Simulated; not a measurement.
Set up this calculation, as the native input.

```yaml
Task: band structure
Functional: r2SCAN
Potentials_or_basis: built-in PAW
Cutoff: "500 eV (not typed: the program's choice for these potentials)"
k_mesh: 6 × 5 × 3
Occupations: fermi-dirac, width 0.05 eV
Spin: non-collinear spin, ferromagnetic start, spin-orbit coupling
Starting_moments: "[[0.0, 0.0, 0.0], [0.0, 0.0, 0.0], [2.121, 2.121, 0.0], [2.121, 2.121, 0.0], [0.0, 0.0, 0.0], [0.0, 0.0, 0.0]] μB"
Path: "[[\"G\", \"X\", \"S\", \"Y\", \"G\", \"Z\", \"U\", \"R\", \"T\", \"Z\"], [\"Y\", \"T\"], [\"U\", \"X\"], [\"S\", \"R\"]]"
Points_for_each_segment_of_the_path: 14
```

Crystal: CrSBr.

```
CELL_PARAMETERS angstrom
3.54046 0.00000 0.00000
0.00000 4.75547 0.00000
0.00000 0.00000 8.39404
ATOMIC_POSITIONS crystal
Br 0.50000 0.50000 0.33404
Br 0.00000 0.00000 0.66596
Cr 0.00000 0.50000 0.12126
Cr 0.50000 0.00000 0.87874
S 0.00000 0.00000 0.07050
S 0.50000 0.50000 0.92950
```

The cell is a database's computed one.

One way to write it, as run:

input.yaml

```yaml
crystal:
  lattice:
    - [3.54045614, 0.0, 0.0]
    - [0.0, 4.75547185, 0.0]
    - [0.0, 0.0, 8.39404235]
  atoms:
    - { symbol: Br, position: [0.5, 0.5, 0.33404214] }
    - { symbol: Br, position: [0.0, 0.0, 0.66595786] }
    - { symbol: Cr, position: [0.0, 0.5, 0.1212566], spin: 3.0, spin_axis: [2.121, 2.121, 0.0] }
    - { symbol: Cr, position: [0.5, 0.0, 0.8787434], spin: 3.0, spin_axis: [2.121, 2.121, 0.0] }
    - { symbol: S, position: [0.0, 0.0, 0.07049857] }
    - { symbol: S, position: [0.5, 0.5, 0.92950143] }
hamiltonian:
  xc: r2scan
  pseudopotentials: { kind: paw_fr }
magnetization:
  noncollinear: true
  spin_orbit: true
kpoints:
  mp_grid: { grid: [6, 5, 3] }
  band_path:
    path:
      - [[0.0, 0.0, 0.0], [0.5, 0.0, 0.0], [0.5, 0.5, 0.0], [0.0, 0.5, 0.0], [0.0, 0.0, 0.0], [0.0, 0.0, 0.5], [0.5, 0.0, 0.5], [0.5, 0.5, 0.5], [0.0, 0.5, 0.5], [0.0, 0.0, 0.5]]
      - [[0.0, 0.5, 0.0], [0.0, 0.5, 0.5]]
      - [[0.5, 0.0, 0.5], [0.5, 0.0, 0.0]]
      - [[0.5, 0.5, 0.0], [0.5, 0.5, 0.5]]
    npoints: 14
scf:
  occupations: { method: fermi_dirac, width: 0.05 }
  n_extra_bands: 15
output:
  forces: true
  stress: true
  eigenvalues: true
  fatbands: true
```

Potentials or basis: built-in PAW.

The run is started by

```bash
$ dft run input.yaml --threads 2 --pin off --max-ram 5632MiB --backend cpu --events-out ev --progress --plain --runs-dir out
```

It gave:

```yaml
Pressure: 0.0 GPa
Largest_force: 0.003 eV/Å
Band_gap_on_the_k_mesh: 1.00 eV, indirect (least direct gap 1.01 eV)
Band_gap_along_the_path: 0.98 eV, direct
Net_moment: 6.00 μB per cell
Absolute_moment: 6.79 μB per cell
```

Caveat: the magnetic or orbital state may not be the lowest; only a ferromagnetic start was run, and an antiferromagnetic order may lie lower in energy; the PAW data sets come from PBE, with cores solved anew for the run's functional, which leaves a small shift of forces and pressure.

It took 4 min on 2 threads of Intel(R) Xeon(R) 6975P-C (Granite Rapids), with other jobs on the host, peak memory 2.3 GiB.
